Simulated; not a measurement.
## A run on CoSn2 that went wrong

Intended: CoSn2, PBE, plane waves and PAW. The input:

```yaml
crystal:
  lattice:
    - [-3.1825, 3.1825, 2.7285]
    - [3.1825, -3.1825, 2.7285]
    - [3.1825, 3.1825, -2.7285]
  atoms:
    - { symbol: Co, position: [0.25, 0.25, 0.0] }
    - { symbol: Co, position: [0.158, 0.342, 0.5] }
    - { symbol: Sn, position: [0.658, 0.158, 0.816] }
    - { symbol: Sn, position: [0.75, 0.75, 0.0] }
    - { symbol: Sn, position: [0.342, 0.842, 0.184] }
    - { symbol: Sn, position: [0.842, 0.658, 0.5] }
basis:
  ecutwfc: 420
kpoints:
  mp_grid: { grid: [8, 8, 8] }
hamiltonian:
  xc: pbe
scf:
  occupations: { method: gaussian, width: 0.1 }
  max_iter: 98
output:
  forces: true
  stress: true
  eigenvalues: true
```

Command:

```bash
dft run input.yaml --threads 1 --pin off --max-ram 2560MiB --backend cpu --events-out ev --progress --plain --runs-dir out
```

From the log (HF is the Harris–Foulkes energy, dr2 the density residual in eV):

```text
Pseudopotential: Co, paw, valence charge 17, recommended cutoff 420 eV (normal)
Pseudopotential: Sn, paw, valence charge 14, recommended cutoff 420 eV (normal)
Crystal: 6 atoms, lattice volume = 110.540 Å³
Basis set: ecut = 420 eV, 2169 PW (Γ), exchange–correlation on 72×72×72 points (8 copies of the dense FFT grid, shifted against one another)
Bands: 54, of which v1, the nominal top of the filled ones, is band 45 counted from 1 (44 counted from 0)
Symmetry: 2 space group operations
Space group: C2 (ITA 5), of the structure as read, at distance tolerance 4.8e-5 Å
k-points: 150 of 512 (time reversal used)
Initial density: superposition of atomic densities, corrected by the library's trained network
SCF iter   1: HF=-34345.551389 eV  Δρ=5.31e-3  dr2=1.61e-2
SCF iter   2: HF=-34345.550224 eV  Δρ=2.45e-3  dr2=5.83e-3
SCF iter   3: HF=-34345.549795 eV  Δρ=7.96e-4  dr2=9.36e-4
SCF iter   4: HF=-34345.549663 eV  Δρ=3.04e-4  dr2=1.11e-4
SCF iter   5: HF=-34345.549644 eV  Δρ=1.32e-4  dr2=1.04e-5
SCF iter   6: HF=-34345.549645 eV  Δρ=3.22e-5  dr2=1.21e-6
SCF iter   7: HF=-34345.549645 eV  Δρ=1.68e-5  dr2=1.49e-7
SCF iter   8: F=-34345.549645 eV  HF=-34345.549645 eV  Δρ=8.70e-6  dr2=3.36e-8
SCF 1 converged in 8 iterations: F = -34345.549645 eV  dr2 = 3.36e-8
SCF converged after 8 iterations
Free energy (F): -34345.549645 eV
E sigma→0 (E₀):  -34345.535703 eV
Entropy (-TS):   -0.027884 eV (-4.647 meV/atom)
Fermi energy:    14.945151 eV
--- Forces (eV/Å), atoms counted from 1 ---
  atom   1  Co     0.17772103    -0.17772103    -0.00000000
  atom   2  Co    -0.05408872     0.05408872     0.00000000
  atom   3  Sn    -0.43920130    -0.20539977     0.04433937
  atom   4  Sn     0.92500697    -0.92500697     0.00000000
  atom   5  Sn     0.20539977     0.43920130    -0.04433937
  atom   6  Sn    -0.81476332     0.81476332     0.00000000
--- Stress (GPa, compression-positive) ---
       14.032777      -0.636110      -4.761106
       -0.636110      14.032777      -4.761106
       -4.761108      -4.761108       6.524172
  P = ⅓ Tr σ = 11.5299 GPa (115.299 kbar)
```

Problem. The run finished without an error. What is wrong all the same?

Solution. The fault is two atoms' positions swapped. Two unlike atoms sit on each other's sites. The cure is the atoms on their own sites.

Mended input, as a difference (which also takes the iteration limit of the reference run):

```diff
 crystal:
   atoms:
-    - { symbol: Co, position: [0.158, 0.342, 0.5] }
+    - { symbol: Co, position: [0.75, 0.75, 0.0] }
-    - { symbol: Sn, position: [0.75, 0.75, 0.0] }
+    - { symbol: Sn, position: [0.158, 0.342, 0.5] }
 scf:
-  max_iter: 98
```

Result of the mended run: a pressure of 1.00 GPa, a largest force of 0.855 eV/Å, no gap. The faulty run's energy lay 624 meV per atom higher.

Time of the mended run: 12 s on 1 thread of Intel(R) Xeon(R) 6975P-C (Granite Rapids), on a shared host, peak memory 0.56 GiB.